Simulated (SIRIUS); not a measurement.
## Cr in SIRIUS: convergence with wave cutoff

Input of the first run (wave cutoff 411.6 eV); the others differ in this setting and in those tied to it:

The input sirius.json:

```json
{
  "control": {
    "processing_unit": "cpu",
    "verbosity": 2,
    "num_bands_to_print": 14,
    "print_forces": true,
    "print_stress": true
  },
  "parameters": {
    "electronic_structure_method": "pseudopotential",
    "xc_functionals": ["XC_LDA_X", "XC_LDA_C_PW"],
    "gk_cutoff": 5.5,
    "pw_cutoff": 11.0,
    "ngridk": [8, 8, 8],
    "shiftk": [0, 0, 0],
    "smearing": "gaussian",
    "smearing_width": 0.0018374661,
    "num_bands": 14,
    "num_mag_dims": 1,
    "num_dft_iter": 100,
    "energy_tol": 1e-08,
    "density_tol": 1e-06
  },
  "iterative_solver": {
    "type": "davidson",
    "min_tolerance": 1e-10
  },
  "mixer": {
    "type": "anderson",
    "beta": 0.5,
    "max_history": 8
  },
  "settings": {
    "tol_ne": 1e-10,
    "smooth_initial_mag": true
  },
  "unit_cell": {
    "lattice_vectors": [
      [-2.805203336453, 2.805203336453, 2.805203336453],
      [2.805203336453, -2.805203336453, 2.805203336453],
      [2.805203336453, 2.805203336453, -2.805203336453]
    ],
    "atom_coordinate_units": "lattice",
    "atom_types": ["Cr"],
    "atom_files": {
      "Cr": "Cr.json"
    },
    "atoms": {
      "Cr": [
        [0.0, 0.0, 0.0, 0.0, 0.0, 3.0]
      ]
    }
  }
}
```

Potentials or basis: PseudoDojo 0.4.1 LDA stringent (scalar relativistic).

Command:

```sh
$ upf_to_json Cr.upf
$ OMP_NUM_THREADS=1 sirius.scf --input=sirius.json --output=out.json --task=0
```

Hardware: 1 thread of Arm Neoverse V1 (shared host).

**Question.** The values tried are 411.6 eV, 592.7 eV, 806.7 eV, 1053.6 eV, 1333.5 eV, 1646.3 eV, 2177.2 eV, 2782.2 eV, loosest first. From which on does the pressure stay within 0.1 GPa of the tightest run that finished?

**Answer.** From 2177.2 eV on.

```tsv
wave cutoff	energy less the tightest run, at zero smearing (meV/atom)	pressure (GPa)	SCF cycles	CPU time (s)	peak memory (GiB)
411.6 eV	57350.30	-1097.54	16	6.3	0.17
592.7 eV	22927.71	-614.32	16	11	0.17
806.7 eV	7228.37	-329.47	19	19	0.19
1053.6 eV	1279.95	-127.23	19	25	0.21
1333.5 eV	89.64	-48.86	22	42	0.24
1646.3 eV	1.23	-38.15	25	64	0.28
2177.2 eV	0.15	-37.91	25	100	0.34
2782.2 eV	0.00	-37.91	25	120	0.41
```

Against the tightest run, the energy stays within 1 meV/atom from 2177.2 eV on. The tightest run that finished is the yardstick and may itself not be fully converged.

Caveat, for the tightest run too: the k mesh is coarse (spacing up to 0.37 Å⁻¹), so the values aren't converged; the starting moments collapsed, and a magnetic state may lie lower; the pressure on the cell as given is tens of GPa.
